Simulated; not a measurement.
# MoS₂: W on a Mo site

These are results of DFT PBE+D3(BJ), scalar-relativistic, plane waves, PAW, not measurements. Settings: 420 eV cutoff, 2×2×2 k-mesh, shifted by half a step, Gaussian smearing of 0.01 eV, collinear spin in charge +1, -1 alone.

Host crystal, relaxed:

```cif
data_structure
_symmetry_space_group_name_H-M 'P 1'
_symmetry_Int_Tables_number 1
_cell_length_a 3.1495
_cell_length_b 3.1495
_cell_length_c 6.6457
_cell_angle_alpha 90.000
_cell_angle_beta 90.000
_cell_angle_gamma 120.000
_cell_volume 57.09
loop_
_atom_site_label
_atom_site_type_symbol
_atom_site_fract_x
_atom_site_fract_y
_atom_site_fract_z
_atom_site_occupancy
Mo1 Mo 0.00000 0.00000 0.00000 1
S1 S 0.33333 0.66667 0.23576 1
S2 S 0.33333 0.66667 0.76424 1
```

Supercell of 36 atoms, rows in host cell vectors: 0 2 -1; 2 0 -1; -2 -2 -1. Atoms relax at the host's cell from a start displaced at random by 0.05 Å near the defect, so other minima may exist. The cell is small, so energies carry finite-size errors of tenths of an eV. The host's Kohn–Sham gap is 1.20 eV. Atoms are taken from and returned to the elements' standard states. Charged cells are corrected for image charges with the computed static dielectric tensor (mean 11.0) and aligned with the host's potential at far atoms (alignment terms reach 0.14 eV). No band-filling term is added, and the Fermi level counts from the host's valence band top.

Spin-orbit coupling is left out, which matters for the bands and energies of heavy elements. Starting moments were lost in some runs.

Defect: W on a Mo site at (0.000, 0.000, 0.000) of the host cell.

(1) What is the formation energy of the neutral defect?

(2) Does the neutral defect carry a moment, and how do its surroundings relax?

(3) Charges +1, 0, -1 were computed. Which is stable where in the gap?

Answers

(1) 0.14 eV.

(2) The neutral run had no spin polarisation, so a moment wasn't tested. The nearest neighbours before are 6 S at 2.40 Å; after relaxation the atoms near the site are 6 S at 2.40 Å; the largest move is 0.01 Å.

(3) Among the charges computed the stable one is 0 at the valence band top and stays so across the gap. In charge +1, -1 the extra carrier would gain by moving to a band edge of the host, so it isn't bound in the gap. In charge +1, -1 the cell has partly filled bands: a level of the defect may be part filled, the carrier may sit in the host's bands, or levels may cross between the k points, so transitions that involve it are doubtful. Levels between neighbouring charges: (+1/0) -0.47 eV, (0/-1) 1.38 eV.

Wall time of the runs with 36 atoms in the input, where recorded: PBE+D3(BJ) single point, 5.1 s on 4 threads of AMD EPYC 9R45 (Zen 5); PBE+D3(BJ) relaxation (3 runs), 85 s to 2.8 min each on 4 threads of Intel Xeon Platinum 8223CL (Skylake/Cascade Lake). Launch command: `dft run input.yaml --threads 4 --pin off --max-ram 10240MiB --backend cpu --events-out ev --progress --plain --runs-dir out`. The times give a sense of scale, and aren't a controlled comparison. The machines were shared, so the times are rough. The program was a development build.
